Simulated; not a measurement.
The system is TlBi2.

```
CELL_PARAMETERS angstrom
5.70866 0.00000 0.00000
-2.85433 4.94385 0.00000
0.00000 0.00000 3.39376
ATOMIC_POSITIONS crystal
Bi 0.33333 0.66667 0.50000
Bi 0.66667 0.33333 0.50000
Tl 0.00000 0.00000 0.00000
```

The cell is a database's computed one.

| Item | Value |
| --- | --- |
| Program | unnamed code |
| Task | relaxation of cell and atoms |
| Functional | revPBE |
| Dispersion | D3(BJ) |
| Potentials or basis | built-in PAW |
| Cutoff | 420 eV (not typed: the program's choice for these potentials) |
| k mesh | 6 × 6 × 8 |
| Occupations | fermi-dirac, width 0.05 eV |
| Spin | no spin polarisation |

At the start: volume 31.93 Å³/atom.

Task: Where does the relaxation end?

Result: It ends after 5 steps and the volume is 30.43 Å³/atom (-4.7 %); space group P6/mmm (No. 191, to 0.05 Å).

The path:
| step | energy change (eV) | largest force (eV/Å) | volume (Å³) |
| --- | --- | --- | --- |
| 1 | 0.0000 | 0.0000 | 95.78 |
| 2 | -0.0300 | 0.0000 | 90.83 |
| 3 | -0.0304 | 0.0000 | 91.32 |
| 4 | -0.0304 | 0.0000 | 91.28 |
| 5 | -0.0294 | 0.0000 | 91.28 |

Final structure:
```
Bi Tl
1.0
     5.61724    0.00000    0.00000
    -2.80862    4.86468    0.00000
     0.00000    0.00000    3.34025
Bi Tl
2 1
Cartesian
  0.0000 3.2431 1.6701
  2.8086 1.6216 1.6701
  0.0000 0.0000 0.0000
```

Caveat: the plane-wave basis is chosen anew once the cell has moved, so the energies of steps on either side of that aren't comparable; the PAW data sets come from PBE, with cores solved anew for the run's functional, which leaves a small shift of forces and pressure.

The revPBE+D3(BJ) cell relaxation behind this (3 atoms in its input) took 9.2 s of wall time on 2 threads of Intel Xeon Platinum 8259CL (Skylake/Cascade Lake), with a peak memory of 0.45 GiB. Command: `dft run input.yaml --threads 2 --pin off --max-ram 5632MiB --backend cpu --events-out ev --progress --plain --runs-dir out`. The host was shared, and the program was a development build.
